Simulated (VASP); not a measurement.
# CeO (Fm-3m) in VASP: reference runs

How does CeO come out in PBE? The cell is run as given and disturbed.

Program: VASP 6.6.1. These are calculated values, not measurements. Logs are shortened: lines on timing, memory, paths and dates and some standing lists are left out, and cuts for length are marked.

## (1) The structure

Symmetry: Fm-3m, No. 225, cubic system. The conventional cell has a = 4.966 Å, b = 4.966 Å, c = 4.966 Å, α = 90.00°, β = 90.00°, γ = 90.00°. Around Ce (site symmetry m-3m) lie 6 O at 2.48 Å. O (site symmetry m-3m) has 6 Ce at 2.48 Å as nearest neighbours.

The cell comes from a database or a generator and needn't be the stable form of this composition.

## (2) Single point, PBE, collinear spin, ferromagnetic start (atoms moved at random, drawn with an rms of 0.05 Å)

INCAR

```
SYSTEM = CeO
PREC = Accurate ; ENCUT = 520
EDIFF = 1E-7 ; ISMEAR = -1
SIGMA = 0.05 ; LREAL = .False.
LASPH = .True. ; NELM = 100
ALGO = Normal ; ISIF = 2
LWAVE = .False. ; LCHARG = .True.
ISPIN = 2 ; MAGMOM = 1 0
LORBIT = 11 ; LMAXMIX = 6
GGA = PE ; LELF = .True.
LVHAR = .True. ; NBANDS = 20
```

KPOINTS

```
regular mesh
0
Gamma
  9 9 9
  0 0 0
```

POSCAR

```
CeO
1.0
    0.0000000000      2.4831414422      2.4831414422
    2.4831414422      0.0000000000      2.4831414422
    2.4831414422      2.4831414422      0.0000000000
Ce O
1 1
Direct
   -0.0151690000     -0.0202840000      0.0221340000
    0.4958280000      0.5046940000      0.5062980000
```

Potentials or basis: VASP PAW PBE potentials, release 64 (Ce, O).

Command:

```
$ cat potpaw_PBE.64/Ce/POTCAR potpaw_PBE.64/O/POTCAR > POTCAR
$ mpirun -np 1 vasp_std > vasp.out
```

OUTCAR:

```text
SYSTEM = CeO
   PREC = Accurate
   ENCUT = 520
   EDIFF = 1E-7
   ISMEAR = -1
   LREAL = .False.
   LASPH = .True.
   NELM = 100
   ISIF = 2
   ISPIN = 2
   LORBIT = 11
   GGA = PE

 ion  position               nearest neighbor table
   1  0.985  0.980  0.022-   2 2.39   2 2.46   2 2.47   2 2.50   2 2.51
   2  0.496  0.505  0.506-   1 2.39   1 2.46   1 2.47   1 2.50   1 2.51

  LATTYP: Found a face centered cubic cell.
 ALAT       =     4.9662828844

  Lattice vectors:

 A1 = (   0.0000000000,   2.4831414422,   2.4831414422)
 A2 = (   2.4831414422,   0.0000000000,   2.4831414422)
 A3 = (   2.4831414422,   2.4831414422,   0.0000000000)

Analysis of symmetry for initial positions (statically):
=====================================================================
 Subroutine PRICEL returns:
 Original cell was already a primitive cell.

 Routine SETGRP: Setting up the symmetry group for a
 face centered cubic supercell.

 Subroutine GETGRP returns: Found  1 space group operations
 (whereof  1 operations were pure point group operations)
 out of a pool of 48 trial point group operations.

The static configuration has the point symmetry C_1 .

Analysis of symmetry for dynamics (positions and initial velocities):
=====================================================================
 Subroutine PRICEL returns:
 Original cell was already a primitive cell.

 Routine SETGRP: Setting up the symmetry group for a
 face centered cubic supercell.

 Subroutine GETGRP returns: Found  1 space group operations
 (whereof  1 operations were pure point group operations)
 out of a pool of 48 trial point group operations.

The dynamic configuration has the point symmetry C_1 .

Analysis of structural, dynamic, and magnetic symmetry:
=====================================================================
 Subroutine PRICEL returns:
 Original cell was already a primitive cell.

 Routine SETGRP: Setting up the symmetry group for a
 face centered cubic supercell.

 Subroutine GETGRP returns: Found  1 space group operations
 (whereof  1 operations were pure point group operations)
 out of a pool of 48 trial point group operations.

The overall configuration has the point symmetry C_1 .

 Subroutine INISYM returns: Found  1 space group operations
 (whereof  1 operations are pure point group operations),
 and found     1 'primitive' translations

----------------------------------------------------------------------------------------

                                     Primitive cell

  volume of cell :      30.6221

  direct lattice vectors                    reciprocal lattice vectors
     0.000000000  2.483141442  2.483141442    -0.201357841  0.201357841  0.201357841
     2.483141442  0.000000000  2.483141442     0.201357841 -0.201357841  0.201357841
     2.483141442  2.483141442  0.000000000     0.201357841  0.201357841 -0.201357841

  length of vectors
     3.511692305  3.511692305  3.511692305     0.348762011  0.348762011  0.348762011

  position of ions in fractional coordinates (direct lattice)
     0.984831000  0.979716000  0.022134000
     0.495828000  0.504694000  0.506298000

  ion indices of the primitive-cell ions
   primitive index   ion index
                 1           1
                 2           2

----------------------------------------------------------------------------------------

 KPOINTS: regular mesh

Automatic generation of k-mesh.
 Grid dimensions read from file:
 generate k-points for:    9    9    9

 Generating k-lattice:

  Cartesian coordinates                     Fractional coordinates (reciprocal lattice)
    -0.022373093  0.022373093  0.022373093     0.111111111  0.000000000  0.000000000
     0.022373093 -0.022373093  0.022373093     0.000000000  0.111111111  0.000000000
     0.022373093  0.022373093 -0.022373093     0.000000000  0.000000000  0.111111111

  Length of vectors
     0.038751335  0.038751335  0.038751335

  Shift w.r.t. Gamma in fractional coordinates (k-lattice)
     0.000000000  0.000000000  0.000000000

 Subroutine IBZKPT returns following result:
 ===========================================

 Found    365 irreducible k-points:

 Following reciprocal coordinates:
            Coordinates               Weight
  0.000000  0.000000  0.000000      1.000000
  0.111111  0.000000  0.000000      2.000000
  0.000000  0.111111  0.000000      2.000000
  0.000000  0.000000  0.111111      2.000000
  0.111111  0.111111  0.111111      2.000000
  0.222222  0.000000  0.000000      2.000000
[... 16 lines left out ...]
  0.111111  0.000000  0.222222      2.000000
  0.111111  0.111111 -0.111111      2.000000
 [... further k-points ...]
   k-points           NKPTS =    365   k-points in BZ     NKDIM =    365   number of bands    NBANDS=     20
   number of dos      NEDOS =    301   number of ions     NIONS =      2
   total plane-waves  NPLWV =  21952
   dimension x,y,z NGX =    28 NGY =   28 NGZ =   28
   dimension x,y,z NGXF=    56 NGYF=   56 NGZF=   56
   ions per type =               1   1
   NGX,Y,Z   is equivalent  to a cutoff of  13.26, 13.26, 13.26 a.u.
   NGXF,Y,Z  is equivalent  to a cutoff of  26.51, 26.51, 26.51 a.u.
 SYSTEM =  CeO
   PREC   = accura    normal or accurate (medium, high low for compatibility)
   ISTART =      0    job   : 0-new  1-cont  2-samecut
   ICHARG =      2    charge: 1-file 2-atom 10-const
   ISPIN  =      2    spin polarized calculation?
   LNONCOLLINEAR =      F non collinear calculations
   LSORBIT =      F    spin-orbit coupling
   LASPH  =      T    aspherical Exc in radial PAW
   ENCUT  =  520.0 eV  38.22 Ry    6.18 a.u.   6.53  6.53  6.53*2*pi/ulx,y,z
   NELM   =    100;   NELMIN=  2; NELMDL= -5     # of ELM steps
   EDIFF  = 0.1E-06   stopping-criterion for ELM
   LREAL  =      F    real-space projection
   EDIFFG = 0.1E-05   stopping-criterion for IOM
   NSW    =      0    number of steps for IOM
   IBRION =     -1    ionic relax: 0-MD 1-quasi-New 2-CG
   NFREE  =      0    steps in history (QN), initial steepest desc. (CG)
   ISIF   =      2    stress and relaxation
   ISYM   =      2    0-nonsym 1-usesym 2-fastsym
   POTIM  = 0.5000    time-step for ionic-motion
   TEBEG  =    0.0;   TEEND  =   0.0 temperature during run
   PSTRESS=    0.0 pullay stress
   NELECT =      18.0000    total number of electrons
   NUPDOWN=      -1.0000    fix difference up-down
   EMIN   =  10.00;   EMAX   =-10.00  energy-range for DOS
   EFERMI =   0.00;   METHOD = LEGACY
   ISMEAR =    -1;   SIGMA  =   0.05  broadening in eV -4-tet -1-fermi 0-gaus
   EFERMI_NEDOS =   21; number of points for ismear=-14 and -15
   IALGO  =     38    algorithm
   IMIX   =      4    mixing-type and parameters
     AMIX     =   0.40;   BMIX     =  1.00
     AMIX_MAG =   1.60;   BMIX_MAG =  1.00
  volume/ion in A,a.u.               =      15.31       103.32
  Fermi-wavevector in a.u.,A,eV,Ry     =   1.371369  2.591511 25.587823  1.880652
  Thomas-Fermi vector in A             =   2.497072
   LORBIT       =     11    0 simple, 1 ext, 2 COOP (PROOUT), +10 PAW based schemes
   GGA     = PE    functional components
   LHFCALC =     F    Hartree Fock is set to
   AEXX    =    0.0000 exact exchange contribution
   IVDW    =     0    specifies the selected vdW correction
   LEPSILON=     F    determine dielectric tensor
   LRPA    =     F    only Hartree local field effects (RPA)
 spin polarized calculation
  energy-cutoff  :      520.00
  volume of cell :       30.62
 maximum number of plane-waves:       869
 NGX is ok and might be reduce to    28
   NGX = 13   NGY = 13   NGZ = 13

 number of electron      18.0000000 magnetization      -0.0000035

 number of electron      18.0000000 magnetization       0.0000045

 Free energy of the ion-electron system (eV)
  ---------------------------------------------------
  ext. energy  EPLUGINS =         0.00000000
  ---------------------------------------------------
  free energy    TOTEN  =       -16.63208366 eV

  energy without entropy =      -16.61394628  energy(sigma->0) =      -16.62301497

 E-fermi :  10.1407     XC(G=0): -11.8538

 val. band max:       10.0794993002   @ k =  -0.3333   0.4444  -0.3333
 cond. band min:      10.1438933081   @ k =   0.4444   0.2222  -0.2222
 fundamental gap:      0.0643940079
 Fermi energy:        10.1406774704

 spin component 1

 k-point     1 :       0.0000    0.0000    0.0000
  band No.  band energies     occupation
      1     -24.8691      1.00000
      2      -9.3046      1.00000
      3      -6.6421      1.00000
      4      -6.6389      1.00000
      5      -6.6243      1.00000
      6       5.3258      1.00000
[... 12 lines left out ...]
     19      11.5356      0.00000
     20      13.7568      0.00000
[... 507 lines left out ...]
 k-point    24 :       0.1111    0.1111   -0.1111
  band No.  band energies     occupation
      1     -24.7171      1.00000
      2     -10.1608      1.00000
      3      -6.8425      1.00000
      4      -6.8039      1.00000
      5      -6.1124      1.00000
      6       4.2108      1.00000
[... 12 lines left out ...]
     19      13.1717      0.00000
     20      14.7836      0.00000

 [... further k-points ...]

 spin component 2

 k-point     1 :       0.0000    0.0000    0.0000
  band No.  band energies     occupation
      1     -24.8691      1.00000
      2      -9.3046      1.00000
      3      -6.6421      1.00000
      4      -6.6389      1.00000
      5      -6.6243      1.00000
      6       5.3258      1.00000
[... 12 lines left out ...]
     19      11.5356      0.00000
     20      13.7568      0.00000
[... 507 lines left out ...]
 k-point    24 :       0.1111    0.1111   -0.1111
  band No.  band energies     occupation
      1     -24.7171      1.00000
      2     -10.1608      1.00000
      3      -6.8425      1.00000
      4      -6.8039      1.00000
      5      -6.1124      1.00000
      6       4.2108      1.00000
[... 12 lines left out ...]
     19      13.1717      0.00000
     20      14.7836      0.00000

 [... further k-points ...]

------------------------ aborting loop because EDIFF is reached ----------------------------------------

  FORCE on cell =-STRESS in cart. coord.  units (eV):
  Direction    XX          YY          ZZ          XY          YZ          ZX
  --------------------------------------------------------------------------------------
  -------------------------------------------------------------------------------------
  Total        0.3793141      0.3743624      0.4799605      0.0010240      0.0039944     -0.0075390
  in kB       19.8460987     19.5870253     25.1120213      0.0535768      0.2089918     -0.3944497
  external PRESSURE =      21.5150484 kB  Pullay stress =       0.0000000 kB

 VOLUME and BASIS-vectors are now :
 -----------------------------------------------------------------------------
  energy-cutoff  :      520.00
  volume of cell :       30.62
      direct lattice vectors                 reciprocal lattice vectors
     0.000000000  2.483141442  2.483141442    -0.201357841  0.201357841  0.201357841
     2.483141442  0.000000000  2.483141442     0.201357841 -0.201357841  0.201357841
     2.483141442  2.483141442  0.000000000     0.201357841  0.201357841 -0.201357841

 POSITION                                       TOTAL-FORCE (eV/Angst)
 -----------------------------------------------------------------------------------
      2.48774      2.50044      4.87825         0.152731     -0.080807      0.603813
      2.51044      2.48842      2.48444        -0.152731      0.080807     -0.603813
 -----------------------------------------------------------------------------------
    total drift:                                0.000051     -0.000081      0.000224

  FREE ENERGIE OF THE ION-ELECTRON SYSTEM (eV)
  ---------------------------------------------------
  free  energy   TOTEN  =       -16.6320836648 eV

  energy  without entropy=      -16.6139462795  energy(sigma->0) =      -16.62301497

 total charge

# of ion       s       p       d       f       tot
--------------------------------------------------
    1        2.020   5.723   0.978   1.113   9.835
    2        1.568   3.424   0.000   0.000   4.992
--------------------------------------------------
tot          3.588   9.147   0.978   1.113  14.827

 magnetization (x)

# of ion       s       p       d       f       tot
--------------------------------------------------
    1        0.000   0.000   0.000   0.000   0.000
    2       -0.000   0.000   0.000   0.000   0.000
--------------------------------------------------
tot         -0.000   0.000   0.000   0.000   0.000
```

It took 4.6 min on 1 thread of Intel Xeon 6975P-C (Granite Rapids), shared host; peak memory 0.49 GiB.

What came out:

```yaml
Free_energy: -16.6321 eV
Pressure: 2.2 GPa
Largest_force: 0.628 eV/Å
Band_gap_on_the_k_mesh: none (metal or under the smearing width)
Net_moment: 0.00 μB per cell
Valence_electrons_inside_the_program's_atomic_spheres: Ce 9.84; O 4.99
```

Forces on the atoms (eV/Å):
```
Ce   0.153 -0.081  0.604
O   -0.153  0.081 -0.604
```

Stress tensor (GPa, compression positive):
```
 1.98  0.01 -0.04
 0.01  1.96  0.02
-0.04  0.02  2.51
```

Levels at points of the mesh, in eV from the Fermi level:
Spin up:
| k point | band 5 | band 6 | band 7 | band 8 | band 9 | band 10 | band 11 | band 12 | band 13 | band 14 |
| --- | --- | --- | --- | --- | --- | --- | --- | --- | --- | --- |
| (0.00, 0.00, 0.00) | -16.76 | -4.81 | -4.81 | -4.80 | -0.22 | 0.85 | 0.85 | 0.85 | 0.86 | 0.87 |
Spin down:
| k point | band 6 | band 7 | band 8 | band 9 | band 10 | band 11 | band 12 | band 13 |
| --- | --- | --- | --- | --- | --- | --- | --- | --- |
| (0.00, 0.00, 0.00) | -4.81 | -4.81 | -4.80 | -0.22 | 0.85 | 0.85 | 0.85 | 0.86 |

Caveat: the magnetic or orbital state may not be the lowest; spin-orbit coupling is left out, which moves the levels of the heavy elements; without U or exact exchange the f levels are misplaced, which can close gaps and shift moments and volumes. The state reached can hang on the start; a lower one may exist.

## (3) Single point, PBE, collinear spin, ferromagnetic start

INCAR

```
PREC = Accurate
ENCUT = 520
EDIFF = 1E-7
ISMEAR = -1
SIGMA = 0.05
LREAL = F
LASPH = T
NELM = 100
ALGO = Normal
ISIF = 2
LWAVE = F
LCHARG = T
ISPIN = 2
MAGMOM = 1 0
LORBIT = 11
LMAXMIX = 6
GGA = PE
LELF = T
LVHAR = T
NBANDS = 20
```

KPOINTS

```
regular mesh
0
Gamma
  9 9 9
```

POSCAR

```
CeO
1.0
    0.0000000000      2.4831414422      2.4831414422
    2.4831414422      0.0000000000      2.4831414422
    2.4831414422      2.4831414422      0.0000000000
Ce O
1 1
Direct
    0.0000000000      0.0000000000      0.0000000000
    0.5000000000      0.5000000000      0.5000000000
```

Potentials or basis: VASP PAW PBE potentials, release 64 (Ce, O).

Command:

```
$ cat potpaw_PBE.64/Ce/POTCAR potpaw_PBE.64/O/POTCAR > POTCAR
$ mpirun -np 1 vasp_std > vasp.out
```

It took 2.2 min on 1 thread of AMD EPYC 7R43 (Zen 3), shared host; peak memory 0.16 GiB.

It converged, with:

| Property | Result |
| --- | --- |
| Free energy | -16.6613 eV |
| Pressure | 1.6 GPa |
| Band gap on the k mesh | none (metal or under the smearing width) |
| Net moment | 0.00 μB per cell |
| Valence electrons inside the program's atomic spheres | Ce 9.83; O 4.99 |

Levels at points of the mesh, in eV from the Fermi level:
Spin up:
```tsv
k point	band 6	band 7	band 8	band 9	band 10	band 11	band 12	band 13
(0.00, 0.00, 0.00)	-4.77	-4.77	-4.77	-0.22	0.85	0.85	0.85	0.99
```
Spin down:
```tsv
k point	band 7	band 8	band 9	band 10	band 11	band 12
(0.00, 0.00, 0.00)	-4.77	-4.77	-0.22	0.85	0.85	0.85
```

Caveat: the magnetic or orbital state may not be the lowest; spin-orbit coupling is left out, which moves the levels of the heavy elements; without U or exact exchange the f levels are misplaced, which can close gaps and shift moments and volumes.
